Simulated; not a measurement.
# TaF3: the effect of functional

Crystal: TaF3.

```
Ta F
1.0
     3.95254    0.00000    0.00000
     0.00000    3.95254    0.00000
     0.00000    0.00000    3.95254
Ta F
1 3
Direct
  0.00000 0.00000 0.00000
  0.00000 0.00000 0.50000
  0.00000 0.50000 0.00000
  0.50000 0.00000 0.00000
```

The cell isn't the ideal one: volume scaled by 1.04.

Alike in all runs:

| Item | Value |
| --- | --- |
| Program | unnamed code |
| Task | single point |
| Potentials or basis | all-electron LAPW, scalar-relativistic |
| Basis error allowed | 0.002 eV/atom |
| k mesh | 7 × 7 × 7 |
| Occupations | fermi-dirac, width 0.05 eV |
| Spin | no spin polarisation |

Problem. One run gave: pressure 14.8 GPa. Which functional did it use?
A. r2SCAN
B. PBEsol
C. LDA

Solution. A.

```csv
functional,cutoff,pressure (GPa)
LDA,453 eV (chosen from the basis error),8.7
PBEsol,453 eV (chosen from the basis error),13.2
r2SCAN,454 eV (chosen from the basis error),14.8
```

Wall time of the runs with 4 atoms in the input: LDA single point, 12 s; PBEsol single point, 16 s; r2SCAN single point, 17 s. They ran on 2 threads of Arm Neoverse V2. Each time covers all that its run computed. The hosts were shared, and the program was a development build.
